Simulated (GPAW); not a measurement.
TePd:

```
Te Pd
1.0
     4.15210    0.00000    0.00000
    -2.07605    3.59582    0.00000
     0.00000    0.00000    5.67190
Te Pd
2 2
Direct
  0.66667 0.33333 0.75000
  0.33333 0.66667 0.25000
  0.00000 0.00000 0.50000
  0.00000 0.00000 0.00000
```

```yaml
Program: GPAW 26.7.0
Task: single point
Functional: PBE
Potentials_or_basis: GPAW PAW data sets (gpaw-data 1.2.1)
Cutoff: 600 eV
Basis: pw
k_mesh: 7 × 7 × 5
Occupations: fermi-dirac, width 0.05 eV
Spin: no spin polarisation
```

On this cell: pressure 4.2 GPa; largest force under 0.003 eV/Å; band gap on the k mesh none (metal or under the smearing width).

The same run follows on a disturbed copy (atoms moved at random, drawn with an rms of 0.05 Å):

```xyz
4
Lattice="4.1521 0.0000 0.0000 -2.0760 3.5958 0.0000 0.0000 0.0000 5.6719" Properties=species:S:1:pos:R:3 pbc="T T T"
Te    2.0794    1.2128    4.2479
Te    0.0072    2.4001    1.3812
Pd    0.0391    0.0422    2.8856
Pd   -0.0661    0.0167    0.0029
```

Question: What changes?

Answer: The energy (extrapolated to zero smearing) moves by +6.7 meV/atom; pressure 4.4 GPa; largest force 0.460 eV/Å; band gap on the k mesh none (metal or under the smearing width).

Forces on the atoms (eV/Å):
```
Te  -0.039  0.081  0.034
Te  -0.131  0.082  0.255
Pd  -0.058 -0.109 -0.443
Pd   0.228 -0.053  0.154
```

Stress tensor (GPa, compression positive):
```
 4.59  0.19  0.01
 0.19  4.44 -0.01
 0.01 -0.01  4.17
```

Of two timed runs behind this (PBE single point; inputs of 4 atoms), the shorter took 54 s of wall time and the longer 3.3 min, on one thread of Intel Xeon Platinum 8488C (Sapphire Rapids). The hosts were shared with other jobs.
